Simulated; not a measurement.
Hf2Ge:

```
Hf Ge
1.0
    -3.29027    3.29027    2.64647
     3.29027   -3.29027    2.64647
     3.29027    3.29027   -2.64647
Hf Ge
4 2
Direct
  0.65576 0.15576 0.81152
  0.15576 0.34424 0.50000
  0.34424 0.84424 0.18848
  0.84424 0.65576 0.50000
  0.25000 0.25000 0.00000
  0.75000 0.75000 0.00000
```

The cell comes from a database or a generator and needn't be the stable form of this composition.

```yaml
Program: an electronic-structure code
Task: single point
Functional: PBE
Potentials_or_basis: built-in PAW
Cutoff: "420 eV (not typed: the program's choice for these potentials)"
k_mesh: 7 × 7 × 7
Occupations: fermi-dirac, width 0.05 eV
Spin: no spin polarisation
```

On this cell: pressure 2.8 GPa; largest force under 0.003 eV/Å; band gap on the k mesh none (metal or under the smearing width).

The same run follows on a disturbed copy (atoms moved at random, drawn with an rms of 0.05 Å):

```
CELL_PARAMETERS angstrom
-3.29027 3.29027 2.64647
3.29027 -3.29027 2.64647
3.29027 3.29027 -2.64647
ATOMIC_POSITIONS crystal
Hf 0.64813 0.16023 0.81239
Hf 0.15823 0.34638 0.51557
Hf 0.35958 0.85584 0.20297
Hf 0.85452 0.65643 0.50506
Ge 0.23930 0.24111 0.99870
Ge 0.74918 0.75296 0.99585
```

Question: What does the disturbed cell give?

Answer: The energy (extrapolated to zero smearing) moves by +16.2 meV/atom; pressure 3.0 GPa; largest force 0.779 eV/Å; band gap on the k mesh none (metal or under the smearing width).

Forces in eV/Å, atoms in the order of the input:
```
Hf  -0.074  0.667  0.062
Hf  -0.640 -0.422  0.141
Hf  -0.230 -0.513 -0.274
Hf   0.112 -0.564 -0.127
Ge   0.536  0.343  0.257
Ge   0.296  0.488 -0.058
```

Stress tensor (GPa, compression positive):
```
 3.45  0.25 -0.04
 0.25  3.13 -0.24
-0.04 -0.24  2.53
```

Time and hardware: of two timed runs behind this (PBE single point; inputs of 6 atoms), the shorter took 12 s of wall time and the longer 2.8 min, on 2 threads of Arm Neoverse V1. Launch command: `dft run input.yaml --threads 2 --pin off --max-ram 5120MiB --backend cpu --events-out ev --progress --plain --runs-dir out`. The hosts were shared, so the times are rough. The program was a development build.
